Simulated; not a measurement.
# Troubleshooting: Ni

The cell (1 atom) is Ni as a measured crystal structure (space group Fm-3m). The computed pressure is over 10 GPa in size, so the cell is far from the computed equilibrium volume. Source: COD entry 2102248; it may be a high-temperature, high-pressure or metastable form.

Method: DFT, r2SCAN, PAW, plane waves, scalar-relativistic.

```yaml
crystal:
  lattice:
    - [0.0, 1.77935, 1.77935]
    - [1.77935, 0.0, 1.77935]
    - [1.77935, 1.77935, 0.0]
  atoms:
    - { symbol: Ni, position: [0.0, 0.0, 0.0] }
hamiltonian:
  xc: r2scan
  pseudopotentials: { kind: paw }
basis:
  ecutwfc: 500
kpoints:
  mp_grid: { grid: [14, 14, 14] }
scf:
  occupations: { method: gaussian, width: 0.1 }
  lower_state_search: "off"
  algorithm: density_mixing
  max_iter: 60
  mixing: { algorithm: anderson, ndim: 1, beta: 0.9, preconditioner: none }
output:
  forces: true
  stress: true
```

The starting density is a sum of atomic densities corrected by a trained network, so it is already close to self-consistency.

Spin is off, though the compound may be magnetic.

Command:
```sh
dft run input.yaml --threads 2 --pin off --max-ram 5120MiB --backend cpu --events-out ev --progress --plain --runs-dir out
```

It took 8.1 s on 2 threads of Intel(R) Xeon(R) 6975P-C (Granite Rapids) (shared host), peak memory 0.32 GiB.

| iteration | Harris–Foulkes energy + 5846 (eV) | largest residual (eV) |
| --- | --- | --- |
| 1 | 0.9187 | 2.76e-02 |
| 2 | 0.8526 | 8.12e-02 |
| 3 | 0.6775 | 9.29e-01 |
| 4 | -1.1683 | 9.31e+00 |
| 5 | -18.9145 | 7.58e+01 |
| 6 | -140.7322 | 5.04e+02 |
| 10 | -621.4743 | 1.15e+03 |
| 12 | -629.3752 | 1.15e+03 |
| 17 | -889.0036 | 1.15e+03 |
| 22 | -630.2138 | 1.15e+03 |
| 28 | -630.2141 | 1.15e+03 |
| 33 | -889.0118 | 1.15e+03 |
| 39 | -889.0139 | 1.15e+03 |
| 44 | -630.2155 | 1.15e+03 |
| 49 | -889.0125 | 1.15e+03 |
| 55 | -889.0092 | 1.15e+03 |
| 56 | -630.2151 | 1.15e+03 |
| 57 | -889.0090 | 1.15e+03 |
| 58 | -630.2131 | 1.15e+03 |
| 59 | -889.0173 | 1.15e+03 |
| 60 | -630.2108 | 1.15e+03 |

The run ends with: did not converge after 60 iterations: dr2 = 1.15e3 (threshold 1.00e-7), under the density mixer `anderson` [...]

**Question.** What is the cause, and what cures it?

**Answer.** The run falls into a cycle of 2 steps and the residual stays around 1e+03 eV: the energy estimate swings by 260 eV, as each step overshoots and the next one undoes it. The setting at fault is “linear mixing, β 0.9, no preconditioner”: with the default settings (MSR1 mixing, preconditioner none) the same cell converges in 8 iterations, with no gap on the k-mesh. The step is too long for the response of this metal; Kerker's filter doesn't cure it, so long-wavelength sloshing isn't the whole cause. Changes that cure it: β lowered to 0.225 (24 iterations); mixing history raised to 8 (7 iterations); a switch to direct minimisation allowed after 20 iterations, with a limit of 60 (27 iterations). No help: Kerker preconditioner added (cycles, last residual 3e+02 eV).
